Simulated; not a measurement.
**FePt3: tests of the settings**

One table from this session's results is given with a row withheld; the runs are named, their logs left out.

Computed with an electronic-structure code (DFT PBE, scalar-relativistic, plane waves, PAW for the base; runs at other levels say so in their headings and inputs, unless a step's input says otherwise).

1 further run of the same task is left out (set aside as unsound or not needed).

## The system as given

It takes space group Pm-3m (No. 221, cubic). Conventional cell: a = 3.864 Å, b = 3.864 Å, c = 3.864 Å, α = 90.00°, β = 90.00°, γ = 90.00°. Around Fe (site symmetry m-3m) lie 12 Pt at 2.73 Å. Around Pt (site symmetry 4/mmm) lie 4 Fe at 2.73 Å and 8 Pt at 2.73 Å.

Structure file:

```cif
data_structure
_symmetry_space_group_name_H-M 'P 1'
_symmetry_Int_Tables_number 1
_cell_length_a 3.8640
_cell_length_b 3.8640
_cell_length_c 3.8640
_cell_angle_alpha 90.000
_cell_angle_beta 90.000
_cell_angle_gamma 90.000
_cell_volume 57.69
loop_
_atom_site_label
_atom_site_type_symbol
_atom_site_fract_x
_atom_site_fract_y
_atom_site_fract_z
_atom_site_occupancy
Fe1 Fe 0.00000 0.00000 0.00000 1
Pt1 Pt 0.00000 0.50000 0.50000 1
Pt2 Pt 0.50000 0.00000 0.50000 1
Pt3 Pt 0.50000 0.50000 0.00000 1
```

Source of the structure: the Crystallography Open Database. It is taken as it stands there.

## The base run, which the others are set against

File input.yaml:

```yaml
crystal:
  lattice:
    - [3.864, 0.0, 0.0]
    - [0.0, 3.864, 0.0]
    - [0.0, 0.0, 3.864]
  atoms:
    - { symbol: Fe, position: [0.0, 0.0, 0.0], spin: 3.64 }
    - { symbol: Pt, position: [0.0, 0.5, 0.5], spin: 0.47 }
    - { symbol: Pt, position: [0.5, 0.0, 0.5], spin: 0.47 }
    - { symbol: Pt, position: [0.5, 0.5, 0.0], spin: 0.47 }
basis:
  ecutwfc: 420
kpoints:
  mp_grid: { grid: [12, 12, 12] }
hamiltonian:
  xc: pbe
scf:
  occupations: { method: gaussian, width: 0.1 }
output:
  forces: true
  stress: true
  eigenvalues: true
  populations: true
magnetization:
  spin_polarized: true
```

Its results, from an earlier run: -10512.5631 eV/atom at zero smearing, pressure 9.20 GPa, largest force 0.000 eV/Å, no gap on the mesh, site moments Fe +3.27, Pt +0.38 (×3) μB, in 11 SCF cycles and 40 s.

The first run:

File input.yaml:

```yaml
crystal:
  lattice:
    - [3.864, 0.0, 0.0]
    - [0.0, 3.864, 0.0]
    - [0.0, 0.0, 3.864]
  atoms:
    - { symbol: Fe, position: [0.0, 0.0, 0.0], spin: 3.6 }
    - { symbol: Pt, position: [0.0, 0.5, 0.5], spin: 0.42 }
    - { symbol: Pt, position: [0.5, 0.0, 0.5], spin: 0.42 }
    - { symbol: Pt, position: [0.5, 0.5, 0.0], spin: 0.42 }
basis:
  ecutwfc: 420
kpoints:
  mp_grid: { grid: [12, 12, 12] }
hamiltonian:
  xc: lda
scf:
  occupations: { method: gaussian, width: 0.1 }
output:
  forces: true
  stress: true
  eigenvalues: true
  populations: true
  write_density: true
  write_potential: true
  elf: true
  volumetric_format: npy
magnetization:
  spin_polarized: true
relax:
  adjacent_minimum: "off"
  f_tol: 0.01
  max_steps: 60
  cell: { stress_tol: 0.05 }
```

On the command line:

```console
$ dft run input.yaml --threads 1 --pin off --max-ram 2560MiB --backend cpu --events-out ev --progress --plain --runs-dir out
```

Steps of the session up to this table: Relaxing with functional LDA; Relaxation, functional: PBEsol; Relaxing with functional PBE; Relaxation, functional: r2SCAN.

One of the session's tables, all rows but one given; the rest of the session is left out.

It belongs to the step «The sweep of the functional of a full relaxation side by side». 

| functional | a (Å) | volume (Å³/atom) |
| --- | --- | --- |
| LDA | 3.827 | 14.01 |
| PBEsol | ? | ? |
| PBE | 3.912 | 14.97 |
| r2SCAN | 3.889 | 14.71 |

Q: Estimate the row for PBEsol from the others.

As computed: a (Å): 3.859; volume (Å³/atom): 14.37. In the column «a (Å)» it lies between LDA (3.827) and r2SCAN (3.889).

Limits of these values: The reported cell holds thermal expansion and zero-point motion, which these runs lack, so a slightly small volume is expected. Other magnetic orders or occupations could lie lower; they were not searched in full.

Wall-clock times with 4 atoms in the input, where recorded: PBE single point, 36 s; PBEsol cell relaxation, 67 s; PBE cell relaxation, 83 s; LDA cell relaxation, 90 s; r2SCAN cell relaxation, 3.4 min. They ran on one thread of Arm Neoverse V2 or Intel Xeon 6975P-C (Granite Rapids). Each time covers all that its run computed. The hosts were shared with other jobs. The program was a development build.
